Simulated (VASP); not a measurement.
A run of VASP 6.6.1:

File INCAR:

```
PREC = Accurate
ENCUT = 500
EDIFF = 1E-6
ISMEAR = 0
SIGMA = 0.02
LREAL = F
LASPH = T
NELM = 60
ALGO = Normal
ISIF = 2
LWAVE = F
LCHARG = F
GGA = PE
```

File KPOINTS:

```
regular mesh
0
Gamma
  5 5 5
```

Contents of POSCAR:

```
SrN2
1.0
   -1.9055202593      1.9055202593      3.1450337593
    1.9055202593     -1.9055202593      3.1450337593
    1.9055202593      1.9055202593     -3.1450337593
Sr N
1 2
Direct
    0.0000000000      0.0000000000      0.0000000000
    0.4007078600      0.4007078600      0.0000000000
    0.5992921400      0.5992921400      0.0000000000
```

Potentials or basis: VASP PAW PBE potentials, release 64 (Sr_sv_GW, N_GW).

Command:

```sh
$ cat potpaw_PBE.64/Sr_sv_GW/POTCAR potpaw_PBE.64/N_GW/POTCAR > POTCAR
$ mpirun -np 1 vasp_std > vasp.out
```

Hardware: 1 thread of Intel(R) Xeon(R) Platinum 8488C (Sapphire Rapids) (shared host).

Q: How long does it take, and how much memory?

A: Wall time 12 s on 1 thread of Intel(R) Xeon(R) Platinum 8488C (Sapphire Rapids), on a shared host, peak memory 0.17 GiB. Counts: scf iterations 13, k points 18.
